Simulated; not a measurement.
Input and command of a calculation (plane waves; scalar-relativistic PAW potentials unless the input names others):

```yaml
crystal:
  lattice:
    - [10.481, 0.0, 0.0]
    - [0.0, 3.646, 0.0]
    - [0.0, 0.0, 4.299]
  atoms:
    - { symbol: Ge, position: [0.1221, 0.25, 0.1277] }
    - { symbol: Ge, position: [0.3779, 0.75, 0.6277] }
    - { symbol: Ge, position: [0.6221, 0.25, 0.3723] }
    - { symbol: Ge, position: [0.8779, 0.75, 0.8723] }
    - { symbol: S, position: [0.8495, 0.25, 0.5023] }
    - { symbol: S, position: [0.6505, 0.75, 0.0023] }
    - { symbol: S, position: [0.3495, 0.25, 0.9977] }
    - { symbol: S, position: [0.1505, 0.75, 0.4977] }
basis:
  ecutwfc: 420
kpoints:
  mp_grid: { grid: [4, 8, 6] }
hamiltonian:
  xc: pbe
  dispersion: d3bj
scf:
  occupations: { method: gaussian, width: 0.02 }
  max_iter: 5
output:
  forces: true
  eigenvalues: true
  stress: true
```

```bash
dft run input.yaml --threads 2 --pin off --max-ram 5120MiB --backend cpu --events-out ev --progress --plain --runs-dir out
```

Abridged log:
```
Pseudopotentials: kind: paw
Pseudopotential: Ge, paw, valence charge 14, recommended cutoff 420 eV (normal)
Pseudopotential: S, paw, valence charge 6, recommended cutoff 420 eV (normal)
Functional definition: PBE
Crystal: 8 atoms, lattice volume = 164.281 Å³
Basis set: ecut = 420 eV, 3225 PW (Γ), exchange–correlation on 144×50×60 points (8 copies of the dense FFT grid, shifted against one another)
Bands: 48, of which v1, the nominal top of the filled ones, is band 40 counted from 1 (39 counted from 0)
Symmetry: 8 space group operations
Space group: Pnma (ITA 62), of the structure as read, at distance tolerance 5.5e-5 Å
k-points: 60 of 192
Initial density: superposition of atomic densities (neutral atoms: chi_scale 0, normalization atom), corrected by the library's trained network
Initial wavefunctions: pseudopotential atomic-orbital guess
Functional: x = pbe(κ = 0.804, μ = 0.21951497), c = pbe(β = 0.06672455)
SCF iter   1: F=—  HF=-20792.885024 eV  |F-HF|=—  |Δ(HF+E_count)|=         —  Δρ=1.94e-3  dr2=1.04e-2  ethr=1.77e-3  ⟨swp⟩=6.5  Hψ=11071  notcnv=0  defer=2
SCF iter   2: F=—  HF=-20792.881227 eV  |F-HF|=—  |Δ(HF+E_count)|=   3.80e-3  Δρ=8.06e-4  dr2=1.02e-3  ethr=1.30e-5  ⟨swp⟩=2.2  Hψ=4479  notcnv=0  defer=175
SCF iter   3: F=—  HF=-20792.881533 eV  |F-HF|=—  |Δ(HF+E_count)|=   3.06e-4  Δρ=2.95e-4  dr2=1.01e-4  ethr=1.27e-6  ⟨swp⟩=4.8  Hψ=12977  notcnv=0
automatic band count: iteration 3 solves 47 bands in place of 48: the levels show a gap, and the empty bands left out lie too high to hold charge; the band table lists the bands solved (type scf.n_extra_bands for more)
SCF iter   4: F=—  HF=-20792.881623 eV  |F-HF|=—  |Δ(HF+E_count)|=   8.96e-5  Δρ=8.72e-5  dr2=9.13e-6  ethr=1.27e-7  ⟨swp⟩=2.9  Hψ=9680  notcnv=0
SCF iter   5: F=—  HF=-20792.881925 eV  |F-HF|=—  |Δ(HF+E_count)|=   3.03e-4  Δρ=2.34e-5  dr2=7.44e-7  ethr=1.14e-8  ⟨swp⟩=5.4  Hψ=13250  notcnv=0
automatic band count: iteration 5 solves 48 bands in place of 47: the SCF can't look for a level among the bands left out, or has no iteration left to take one in, so it keeps every band
```

Task: Find the fault.

Result: The fault is too few SCF iterations (scf.max_iter: not typed → 5, the first being the value of the sound run). Setting it back cures it. The log, from which this was withheld above, says: «Error: did not converge after 5 iterations: dr2 = 7.44e-7 (threshold 1.00e-7), under the density mixer `msr1`, which `scf.mixing.algorithm: auto` chose by the deck's other keys (type `scf.mixing.algorithm: msr1` to keep it); raise `scf.max_iter`, which need not help a stalled SCF, or adjust the mixing (`scf.mixing`) or, under a smearing, its width (`scf.occupations.width` …» The run stopped without converging. A reference run from the same start on usual settings converged with pressure 2.33 GPa, largest force 0.112 eV/Å, gap on the mesh 1.13 eV.

Time: 15 s on 2 threads of Arm Neoverse V1, with other jobs on the host, peak memory 0.6 GiB.